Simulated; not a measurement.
**Si (P6_3/mmc), ideal shear of a crystal plane**

All numbers below come from DFT LDA, scalar-relativistic, plane waves, PAW. Settings: plane waves to 420 eV, k-mesh 10×10×3 (Γ-centred), Gaussian smearing 0.03 eV. No spin polarisation. Energies are free energies at this smearing, counted from the undisturbed cell; pressure is positive in compression.

The starting cell (relaxed at this level; this form isn't the usual structure):

```yaml
crystal:
  lattice:
    - [-3.80198, 0.00000, 0.00000]
    - [-1.90099, -3.29261, 0.00000]
    - [0.00000, 0.00000, 12.57824]
  atoms:
    - { symbol: Si, position: [0.33333, 0.33333, 0.90652] }
    - { symbol: Si, position: [0.33333, 0.33333, 0.40652] }
    - { symbol: Si, position: [0.66667, 0.66667, 0.15652] }
    - { symbol: Si, position: [0.66667, 0.66667, 0.65652] }
    - { symbol: Si, position: [0.33333, 0.33333, 0.09348] }
    - { symbol: Si, position: [0.33333, 0.33333, 0.59348] }
    - { symbol: Si, position: [0.66667, 0.66667, 0.34348] }
    - { symbol: Si, position: [0.66667, 0.66667, 0.84348] }
```

The cut lies on the cell's a–b face, a (0 0 1) plane (indices in the standard cell, whose axes needn't be the Cartesian ones shown) of area 12.52 Å², between layers 2.35 Å apart. Vector c is tilted by f times 1·a + 1·b (length 6.585 Å) with the atoms' Cartesian places fixed: one unrelaxed fault a cell. The traction is dγ/du, the slope of γ against the slip u in Å. Some rows repeat others by symmetry and weren't run.

| f | γ (mJ/m²) | traction (GPa) |
| --- | --- | --- |
| 0.0000 | 0 | 0.0 |
| 0.0833 | 175 | 6.8 |
| 0.1667 | 772 | 14.4 |
| 0.2500 | 1585 | 12.8 |
| 0.3333 | 1938 | 0.0 |
| 0.4167 | 1792 | -3.2 |
| 0.5000 | 1697 | 0.0 |
| 0.5833 | 1792 | 3.2 |
| 0.6667 | 1938 | 0.0 |
| 0.7500 | 1585 | -12.8 |
| 0.8333 | 772 | -14.4 |
| 0.9167 | 175 | -6.8 |

Problem. Read off the first barrier and the stress needed to climb it, and compare with Frenkel's sinusoid.

Solution. The first sampled maximum lies at f = 0.333, a slip of 2.19 Å, with γ ≈ 1938 mJ/m², which stands in for the unstable fault energy γ_us, and the steepest sampled slope before it is 14.4 GPa. A sinusoid γ = γ_us sin²(πu/λ) with its maximum there has λ = 4.39 Å and a largest slope πγ_us/λ = 13.9 GPa (1 mJ/m² per Å = 0.01 GPa). The stand-in is too high: a rotation axis of order three or more passes through this point, so the curvature is the same in every direction of the plane and the point is a peak of the γ-surface, which slip goes round.

Problem. Is there a metastable fault on this line?

Solution. The samples dip to a local minimum of 1697 mJ/m² at f = 0.500. It lies off the rotation axes, between two maxima that lie on them, so it is most likely the pass between two peaks of the γ-surface: a saddle for slip across the line, a better estimate of γ_us, and no metastable fault.

The cut is rigid; relaxing the faces lowers these energies and usually the stresses.

The gap closes along the scan, which can put kinks into the curve.

Cost: 7 runs of about 1.4 core-minutes in all, on Intel Xeon 6975P-C (Granite Rapids) (shared hosts).